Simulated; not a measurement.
Relaxing In2Se3

These are results of an electronic-structure code, DFT PBE, scalar-relativistic, plane waves, PAW, not measurements.

The start is a database structure of In2Se3, space group P-1 (No. 2).

The final relaxation ran on this input, with the default PAW datasets:

```yaml
crystal:
  lattice:
    - [4.0113506773, 0.0010468096, -0.0022262425]
    - [2.0049620621, 3.474251833, -0.0043719542]
    - [0.0110722137, 0.0192461911, 10.5858076561]
  atoms:
    - { symbol: In, position: [0.3333604262, 0.3339268688, 0.8219506222] }
    - { symbol: In, position: [0.6666395738, 0.6660731312, 0.1780493778] }
    - { symbol: Se, position: [0.0, 0.0, 0.0] }
    - { symbol: Se, position: [0.3333185828, 0.3324195252, 0.3049421463] }
    - { symbol: Se, position: [0.6666814172, 0.6675804748, 0.6950578537] }
basis:
  ecutwfc: 420
kpoints:
  mp_grid: { grid: [10, 10, 4] }
hamiltonian:
  xc: pbe
scf:
  occupations: { method: gaussian, width: 0.02 }
output:
  forces: true
  stress: true
  eigenvalues: true
relax:
  adjacent_minimum: "off"
  f_tol: 0.01
  max_steps: 80
  cell: { stress_tol: 0.05 }
```

Launched as:

```bash
dft run input.yaml --threads 1 --pin off --max-ram 2560MiB --backend cpu --events-out ev --progress --plain --runs-dir out
```

The run took 2.2 min on 1 thread of Intel(R) Xeon(R) Platinum 8488C (Sapphire Rapids), on a shared host, peak memory 1.1 GiB.

End of the output:

```
SCF converged after 5 iterations
Free energy (F): -27605.341195 eV
Harris-Foulkes:  -27605.341195 eV  (|F-HF|=1.09e-11)
Internal energy: -27605.341195 eV  (E = F + TS)
E sigma→0 (E₀):  -27605.341195 eV
Fermi energy:    6.098538 eV
--- Per-component energies (eV) ---
  E_band       = -1342.681480
  E_kinetic    = 840.091260
  E_local      = -11939.360080  (includes V_loc(G=0)·N_el)
  E_nonlocal   = -1050.758274
  E_hartree    = 5626.590996
  E_xc         = -740.913323
  E_vxc        = -490.275358  (∫ρ·V_xc dr)
  E_paw        = -14047.490278  (= ΣΔE_a)
  E_vpaw       = 44.440713  (= ΣTr[D̂ρ^β])
  E_aug_tail   = -0.001729  (compensation charges beyond the density's cutoff)
  E_ewald      = -6293.499768
  E_smearing   =  0.000000  (= −TS)
  E_closure    = 0.000000  (closes the sum)
  Σ components = -27605.341195   (vs F -27605.341195, Δ=0.00e0)
--- Forces (eV/Å), atoms counted from 1 ---
  atom   1  In    -0.00030332    -0.00032716    -0.00024236
  atom   2  In     0.00030332     0.00032716     0.00024236
  atom   3  Se     0.00000000     0.00000000     0.00000000
  atom   4  Se    -0.00004710    -0.00005081    -0.00042054
  atom   5  Se     0.00004710     0.00005081     0.00042054
  max |Σ_I F_I| component: 0.00e0 eV/Å
--- Stress (GPa, compression-positive) ---
       -0.006933      -0.000730       0.000878
       -0.000730      -0.005361       0.000916
        0.000878       0.000916      -0.005001
  P = ⅓ Tr σ = -0.0058 GPa (-0.058 kbar)
--- Relaxed structure (1 steps of the walk, 1 accepted, 1 SCFs on fresh bases) ---
  F+E_penalty+E_count = -27605.34119550 eV   max|allowed force component| = 4.205e-4 eV/Å   (the final SCF, on the basis selected at the relaxed cell)
  cell:  # Å, volume = 147.5066 Å³
    - [4.011351, 0.001047, -0.002226]
    - [2.004962, 3.474252, -0.004372]
    - [0.011072, 0.019246, 10.585808]
  atoms:
    - { symbol: In, position: [0.333360, 0.333927, 0.821951] }
    - { symbol: In, position: [0.666640, 0.666073, 0.178049] }
    - { symbol: Se, position: [0.0, 0.0, 0.0] }
    - { symbol: Se, position: [0.333319, 0.332420, 0.304942] }
    - { symbol: Se, position: [0.666681, 0.667580, 0.695058] }
```

Total energies depend on the potentials used, so only differences within one code and one set of settings carry meaning.

The result has space group P-3m1 (No. 164). In has 3 Se at 2.68 Å and 3 Se at 2.99 Å; around Se on Wyckoff site a (1 atom of the primitive cell) lie 6 In at 2.99 Å; Se on Wyckoff site d (2 atoms of the primitive cell) is coordinated by 3 In at 2.68 Å.

Against the elements it lies at -0.483 eV/atom. Formation energies are uncorrected and refer to the elements' standard structures at the same level.

No dispersion correction is applied, so the spacing between layers, chains or molecules is poorly fixed, and with it the volume and density.

A structure relaxed within its symmetry needn't be a true minimum.